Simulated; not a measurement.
# TiOF$_{2}$: do energies and stresses tell the same story?

Level of theory: DFT r2SCAN, scalar-relativistic, plane waves, PAW.

Cutoff 500 eV; k points 8×8×8 on the computed 4-atom cell (Γ-centred); Gaussian smearing, width 0.02 eV; no spin polarisation.

Relaxed cell: P4/mmm, a = 3.904 Å, b = 3.904 Å, c = 3.664 Å, α = 90.00°, β = 90.00°, γ = 90.00°, 4 atoms in the primitive cell. Whether it is the stable form of this composition wasn't checked.

Energies at zero smearing and pressures from the stress tensor, at volumes with shape and atoms relaxed:
```json
{"V (Å³/atom)": "13.121", "E − E(first) (meV/atom)": "0.00", "P (GPa)": "10.01"}
{"V (Å³/atom)": "13.540", "E − E(first) (meV/atom)": "-18.88", "P (GPa)": "4.59"}
{"V (Å³/atom)": "13.959", "E − E(first) (meV/atom)": "-24.74", "P (GPa)": "0.02"}
{"V (Å³/atom)": "14.378", "E − E(first) (meV/atom)": "-19.60", "P (GPa)": "-3.84"}
{"V (Å³/atom)": "14.796", "E − E(first) (meV/atom)": "-5.17", "P (GPa)": "-7.11"}
```

Task: Check P = −dE/dV between neighbouring volumes, and get the bulk modulus from the pressures alone.

Result: With 1 eV/Å³ = 160.2 GPa:
| middle V (Å³/atom) | −ΔE/ΔV (GPa) | mean P (GPa) |
| --- | --- | --- |
| 13.331 | 7.225 | 7.300 |
| 13.750 | 2.241 | 2.308 |
| 14.168 | -1.966 | -1.912 |
| 14.587 | -5.522 | -5.475 |

The two differ by 0.08 GPa at most. The mean of two end pressures misses the average over a step by about ΔV² P″/12, up to 0.08 GPa here; with that taken off 0.00 GPa remains. Around V = 13.959 Å³/atom, the two neighbours give B = −V ΔP/ΔV = 13.959 × 8.44 / 0.838 = 140.6 GPa, against B0 = 139.8 GPa from the Birch–Murnaghan fit of the energies.

A ferromagnetic start lost its moments in a first run, so spin was left out; other magnetic orders weren't tried.

Cost: 6 runs of about 4.5 core-minutes in all, on Arm Neoverse V2 (shared hosts).